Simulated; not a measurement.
LiPt, DFT, PBEsol, all-electron PAW with datasets made for the crystal, scalar-relativistic, run on 1 thread of Arm Neoverse V1 on a shared host.

The cell is COD entry 1523302, as deposited and not checked against the literature; nothing was relaxed.

Command: `dft run input.yaml --threads 1 --pin off --max-ram 3072MiB --backend cpu --events-out ev --progress --plain --runs-dir out`

```yaml
crystal:
  lattice:
    - [2.7280011685, 0.0, 0.0]
    - [-1.3640005842, 2.3625183135, 0.0]
    - [0.0, 0.0, 4.226]
  atoms:
    - { symbol: Li, position: [0.0, 0.0, 0.5] }
    - { symbol: Pt, position: [0.6666666667, 0.3333333333, 0.0] }
kpoints:
  mp_grid: { grid: [17, 17, 10] }
  band_path:
    path:
      - [0.0, 0.0, 0.0]
      - [0.5, 0.0, 0.0]
      - [0.3333333333, 0.3333333333, 0.0]
      - [0.0, 0.0, 0.0]
      - [0.0, 0.0, 0.5]
      - [0.5, 0.0, 0.5]
      - [0.3333333333, 0.3333333333, 0.5]
      - [0.0, 0.0, 0.5]
      - [0.5, 0.0, 0.5]
    npoints: 8
scf:
  occupations: { method: fermi_dirac, width: 0.03 }
hamiltonian:
  xc: pbesol
  pseudopotentials: { kind: all_electron, datasets: crystal }
output:
  forces: true
  stress: true
  eigenvalues: true
  efg: { contact_densities: true }
```

How large is the problem that the program sets up?

198 irreducible k-points, 263 plane waves at Γ, 15 bands.

About how long does it take, and how much memory does it use?

43 s of wall time for 9 SCF iterations, with a peak of 0.79 GiB. Times on shared machines scatter by tens of per cent.

And the same cell and mesh by full-potential LAPW, asked for forces, stress, eigenvalues, fatbands, populations, dos and the same band path, on the same hardware?

110 s, peak memory 0.65 GiB.

And the same cell and mesh by frozen-core PAW, asked for forces, stress, eigenvalues, efg, populations, bader, dos, write_density, write_potential, elf and the same band path, on the same hardware?

26 s, peak memory 0.42 GiB.
